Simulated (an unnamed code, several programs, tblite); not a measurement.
Energy against volume for Lu2SeO2 (P-3m1) from a database structure, at fixed shape and fractional coordinates, computed by several methods (PBE and r2SCAN, where shown, with plane waves in the unnamed code); the cell shown is that of r2SCAN. With free coordinates or axes held, a curve is too stiff, and on another method's shape its minimum isn't the method's own volume. Space group P-3m1 (No. 164), trigonal; conventional cell a = 3.742 Å, c = 6.681 Å, 16.20 Å³ an atom. Lu has 4 O at 2.23 Å and 3 Se at 2.91 Å; Se has 6 Lu at 2.91 Å; O has 4 Lu at 2.23 Å. The values are computed, spin-unpolarised, and not measurements. Energies count from each curve's lowest point; fits are third-order Birch-Murnaghan.

```yaml
crystal:
  lattice:
    - [3.74162, 0.00000, 0.00000]
    - [-1.87081, 3.24034, 0.00000]
    - [0.00000, 0.00000, 6.68124]
  atoms:
    - { symbol: Lu, position: [0.33333, 0.66667, 0.29149] }
    - { symbol: Lu, position: [0.66667, 0.33333, 0.70851] }
    - { symbol: Se, position: [0.00000, 0.00000, 0.00000] }
    - { symbol: O, position: [0.33333, 0.66667, 0.62568] }
    - { symbol: O, position: [0.66667, 0.33333, 0.37432] }
```

GFN1-xTB (tblite), on the shape of the cell shown, as a cluster of 90 atoms at the zone centre:
```
V (Å³/atom)  E (meV/atom)
     14.257        276.33
     15.229        176.61
     16.201         98.04
     17.173         39.53
     18.145          0.00
```
This method gives a far smaller gap than DFT, or none.
The lowest point is an end point, so the minimum isn't bracketed.

PBE, on the shape of its own relaxed cell:
```csv
V (Å³/atom),E (meV/atom)
15.562,25.67
16.058,6.13
16.555,0.00
17.052,5.43
17.548,20.67
```
V₀ = 16.56 Å³ an atom and B₀ = 123 GPa.

GFN2-xTB (tblite), on the shape of the cell shown, as a cluster of 90 atoms at the zone centre:
```
V (Å³/atom)  E (meV/atom)
     14.257        188.00
     15.229        125.07
     16.201         74.30
     17.173         33.16
     18.145          0.00
```
The lowest point is an end point, so the minimum isn't bracketed.

r2SCAN, on the shape of its own relaxed cell:

| V (Å³/atom) | E (meV/atom) |
| --- | --- |
| 15.229 | 27.58 |
| 15.715 | 6.55 |
| 16.201 | 0.00 |
| 16.687 | 5.87 |
| 17.173 | 22.39 |

V₀ = 16.20 Å³ an atom and B₀ = 136 GPa.

light PBE (260 eV, its own mesh), on the shape of the cell shown:
```csv
V (Å³/atom),E (meV/atom)
14.905,66.19
15.553,22.53
16.201,0.00
16.849,12.71
17.497,36.00
18.145,61.29
```
The points scatter about a smooth fit, as a low cutoff and a light mesh can make them, so no fit is quoted.

Spin-orbit coupling is left out.

Wall-clock times, where recorded: PBE single point in the unnamed code (11 runs, 5 atoms), 0.95 to 3.1 s each on 2 threads; r2SCAN single point in the unnamed code (5 runs, 5 atoms), 6.1 to 7.5 s each on 2 threads. They ran on Arm Neoverse V2. Each time covers all that its run computed. The hosts were shared with other jobs. The unnamed code was a development build.
